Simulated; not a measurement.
Take a crystal in which Rb has been replaced by Cs on all its sites, with the cell rescaled by a rough guess (in some cases also distorted within its space group) and nothing relaxed:

```
Cs S
1.0
    -2.70847    3.71724    4.72593
     2.70847   -3.71724    4.72593
     2.70847    3.71724   -4.72593
Cs S
2 2
Direct
  0.77486 0.27486 0.50000
  0.22514 0.72514 0.50000
  0.15439 0.00000 0.15439
  0.84561 0.00000 0.84561
```

Level of theory: DFT PBE, scalar-relativistic, plane waves, PAW.

Cutoff 420 eV; k points 6×6×6 on the computed 4-atom cell (Γ-centred); Gaussian smearing, width 0.02 eV; no spin polarisation.

Task: What pressure does the cell carry?

Result: The pressure is -1.6 GPa (positive in compression), so the cell would contract.

Task: Is it a metal on this mesh?

Result: No: the gap is 1.54 eV, the least direct gap 1.69 eV.

Task: What is its energy against the elements in their standard states?

Result: -0.926 eV/atom at this unrelaxed geometry, with the elements in the same functional.

Spin-orbit coupling is left out, which matters for the bands of heavy elements.

Timing: 3 timed runs behind this took 4.6 to 25 s of wall time each, on 1 to 10 threads of Intel Xeon Platinum 8259CL (Skylake/Cascade Lake), where recorded. For example: PBE single point, 20 s on one thread. Some hosts were shared with other jobs. The program was a development build.
